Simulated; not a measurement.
The system is CrSe2.

```
CELL_PARAMETERS angstrom
3.52807 0.00000 0.00000
-1.76403 3.05539 0.00000
0.00000 0.00000 5.77303
ATOMIC_POSITIONS crystal
Se 0.33333 0.66667 0.24715
Se 0.66667 0.33333 0.75285
Cr 0.00000 0.00000 0.00000
```

The cell comes from a database or a generator and needn't be the stable form of this composition.

```yaml
Program: an electronic-structure code
Task: relaxation of cell and atoms
Functional: RPBE
Dispersion: D3(BJ)
Potentials_or_basis: built-in PAW
Cutoff: "420 eV (not typed: the program's choice for these potentials)"
k_mesh: 9 × 9 × 5
Occupations: fermi-dirac, width 0.05 eV
Spin: collinear spin, ferromagnetic start
Starting_moments: "[0.0, 0.0, 3.0] μB"
```

At the start: volume 20.74 Å³/atom.

Problem. Where does the relaxation end?

Solution. It ends after 17 steps and the volume is 18.17 Å³/atom (-12.4 %); space group P-3m1 (No. 164, to 0.05 Å); moment 2.25 μB per cell.

Step by step:
| step | energy change (eV) | largest force (eV/Å) | volume (Å³) |
| --- | --- | --- | --- |
| 1 | 0.0000 | 0.2553 | 62.23 |
| 2 | -0.0357 | 0.1574 | 61.72 |
| 3 | -0.0879 | 0.1292 | 60.88 |
| 4 | -0.1416 | 0.0759 | 60.03 |
| 5 | -0.2165 | 0.0457 | 58.82 |
| 6 | -0.3116 | 0.9413 | 56.96 |
| 7 | -0.3533 | 0.6971 | 56.08 |
| 8 | -0.3822 | 0.6956 | 55.02 |
| 9 | -0.3896 | 0.3033 | 54.48 |
| 10 | -0.3904 | 0.1177 | 54.50 |
| 11 | -0.3907 | 0.0017 | 54.49 |
| 12 | -0.3908 | 0.0260 | 54.50 |
| 13 | -0.3908 | 0.0228 | 54.49 |
| 14 | -0.3908 | 0.0026 | 54.49 |
| 15 | -0.3894 | 0.0029 | 54.49 |
| 16 | -0.3894 | 0.0001 | 54.50 |
| 17 | -0.3894 | 0.0001 | 54.50 |

Final structure:
```xyz
3
Lattice="3.5276 0.0000 0.0000 -1.7638 3.0550 0.0000 0.0000 0.0000 5.0567" Properties=species:S:1:pos:R:3 pbc="T T T"
Se    0.0000    2.0367    1.4354
Se    1.7638    1.0183    3.6213
Cr    0.0000    0.0000    0.0000
```

Caveat: the plane-wave basis is chosen anew once the cell has moved, so the energies of steps on either side of that aren't comparable; a cell with one magnetic atom can't hold antiferromagnetic order, which such compounds often take; the PAW data sets come from PBE, with cores solved anew for the run's functional, which leaves a small shift of forces and pressure.

Timing: the RPBE+D3(BJ) cell relaxation behind this (3 atoms in its input) took 57 s (wall time) on 2 threads of Intel Xeon 6975P-C (Granite Rapids), with a peak memory of 0.54 GiB. Command: `dft run input.yaml --threads 2 --pin off --max-ram 5632MiB --backend cpu --events-out ev --progress --plain --runs-dir out`. The host was shared with other jobs. The program was a development build.
